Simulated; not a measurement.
# CaBr2 with potassium replacing Ca — gradients around a point defect

Defect: potassium replacing Ca, cell charge -1, 36 atoms; a supercell of CaBr2 (rutile type, P4_2/mnm) built from a computed structure from the Materials Project (it need not be an observed phase), with the ions relaxed around the defect (PBE).

Space group Pmmm (No. 47); a = 9.6281, b = 9.6281, c = 13.1396 Å.

```csv
site,Wyckoff,site symmetry,x,y,z
K,1a,mmm,0.0000,0.0000,0.0000
Ca2,2q,mm2,0.0000,0.0000,0.3345
Ca4,1f,mmm,0.5000,0.5000,0.0000
Ca5,2t,mm2,0.5000,0.5000,0.3337
Ca7,2s,mm2,0.5000,0.0000,0.1648
Ca8,1d,mmm,0.5000,0.0000,0.5000
Ca10,2r,mm2,0.0000,0.5000,0.1696
Ca11,1g,mmm,0.0000,0.5000,0.5000
Br13,4v,m..,0.5000,0.6959,0.1677
Br14,2p,m2m,0.5000,0.6979,0.5000
Br16,4u,m..,0.0000,0.2084,0.1840
Br17,2n,m2m,0.0000,0.1986,0.5000
Br19,2i,2mm,0.6866,0.0000,0.0000
Br20,4w,.m.,0.6962,0.0000,0.3346
Br22,2k,2mm,0.1975,0.5000,0.0000
Br23,4x,.m.,0.2005,0.5000,0.3371
```

One atom of each set is listed.

Method: Kohn–Sham DFT, PBE, plane waves and PAW, scalar-relativistic, 420 eV cutoff, Γ-centred 2×2×2 k-points, Fermi–Dirac smearing 0.01 eV, cell charge -1.

Conventions: |V_zz| ≥ |V_yy| ≥ |V_xx|, η = (V_xx − V_yy)/V_zz, C_Q = eQV_zz/h.

Moments used: Q(39K) = 60.30 mb; Q(79Br) = 308.7 mb; Q(43Ca) = -40.80 mb.

The last gradient column comes from a run on the pure host: its own cell of 6 atoms at the same lattice, PBE, 5×5×8 k-points, ions relaxed with PBE. Small differences can come from the two k-meshes.

Q: What gradients do the nuclei at and around the defect feel?

A: The run is not spin-polarised.

```json
{"site": "K", "atoms alike": "1", "distance (Å)": "0.00", "to the next image (Å)": "9.63", "V_zz (10²¹ V/m²)": "-0.83", "η": "0.87", "C_Q (MHz)": "-1.21", "V_zz (η) in the pure host": "Ca -0.63 (0.24)"}
{"site": "Br19", "atoms alike": "2", "distance (Å)": "3.02", "to the next image (Å)": "6.61", "V_zz (10²¹ V/m²)": "7.63", "η": "0.95", "C_Q (MHz)": "56.9", "V_zz (η) in the pure host": "-12.35 (0.50)"}
{"site": "Br16", "atoms alike": "4", "distance (Å)": "3.14", "to the next image (Å)": "8.00", "V_zz (10²¹ V/m²)": "11.44", "η": "0.48", "C_Q (MHz)": "85.4", "V_zz (η) in the pure host": "-12.35 (0.50)"}
{"site": "Ca2", "atoms alike": "2", "distance (Å)": "4.40", "to the next image (Å)": "8.74", "V_zz (10²¹ V/m²)": "1.11", "η": "0.13", "C_Q (MHz)": "-1.10", "V_zz (η) in the pure host": "-0.63 (0.24)"}
{"site": "Br22", "atoms alike": "2", "distance (Å)": "5.18", "to the next image (Å)": "5.18", "V_zz (10²¹ V/m²)": "-12.61", "η": "0.48", "C_Q (MHz)": "-94.1", "V_zz (η) in the pure host": "-12.35 (0.50)"}
{"site": "Ca7", "atoms alike": "2", "distance (Å)": "5.28", "to the next image (Å)": "5.28", "V_zz (10²¹ V/m²)": "-1.45", "η": "0.56", "C_Q (MHz)": "1.43", "V_zz (η) in the pure host": "-0.63 (0.24)"}
{"site": "Br20", "atoms alike": "4", "distance (Å)": "5.28", "to the next image (Å)": "8.02", "V_zz (10²¹ V/m²)": "-11.91", "η": "0.44", "C_Q (MHz)": "-88.9", "V_zz (η) in the pure host": "-12.35 (0.50)"}
{"site": "Ca10", "atoms alike": "2", "distance (Å)": "5.30", "to the next image (Å)": "5.30", "V_zz (10²¹ V/m²)": "-1.67", "η": "0.62", "C_Q (MHz)": "1.65", "V_zz (η) in the pure host": "-0.63 (0.24)"}
{"site": "Br13", "atoms alike": "4", "distance (Å)": "6.05", "to the next image (Å)": "6.05", "V_zz (10²¹ V/m²)": "-12.21", "η": "0.43", "C_Q (MHz)": "-91.1", "V_zz (η) in the pure host": "-12.35 (0.50)"}
{"site": "Ca8", "atoms alike": "1", "distance (Å)": "8.14", "to the next image (Å)": "8.14", "V_zz (10²¹ V/m²)": "-0.87", "η": "0.41", "C_Q (MHz)": "0.861", "V_zz (η) in the pure host": "-0.63 (0.24)"}
{"site": "Br14", "atoms alike": "2", "distance (Å)": "8.65", "to the next image (Å)": "8.65", "V_zz (10²¹ V/m²)": "-12.52", "η": "0.49", "C_Q (MHz)": "-93.5", "V_zz (η) in the pure host": "-12.35 (0.50)"}
```

The nearest sites are listed, then the nearest (where missing) and the farthest of each element: 11 of 16 sites, with |V_zz| up to 13.15 on the others.

Against the pure host, among the host's own atoms, the gradient tensor moves most on Br19 at 3.02 Å, by 9.46 along its most changed direction (V_zz from -12.35 to 7.63, now along another axis); on Br14, the farthest listed (8.65 Å), it moves by 0.17. On Br19, Br16, Ca2 and Ca10 the largest value lies along another axis than in the host, so the two V_zz can't be compared directly.

The impurity has 6 Br at 3.02–3.14 Å.

The defect repeats with the cell of 36 atoms, so it feels its images. Br22, Ca7, Ca10, Br13, Ca8 and Br14 lie about as near to a second image as to the first, so V_zz and η there (zeros too) aren't those beside a lone defect. The relaxation keeps the site symmetry mmm of the start, so the impurity can't leave its site; a start off the site could end lower. A uniform background compensates the cell's charge. Where η is near 1 the sign of V_zz means little.

Time and hardware: of two timed runs behind this (inputs of 6 to 36 atoms), the shorter needed 44 s of wall time and the longer 90 s, on 1 to 4 threads of Arm Neoverse N1 or Arm Neoverse V2. Launch command of the longer: `dft run input.yaml --threads 4 --pin off --max-ram 8192MiB --backend cpu --events-out ev --progress --plain --runs-dir out`. The machines were shared, and the program was a development build.
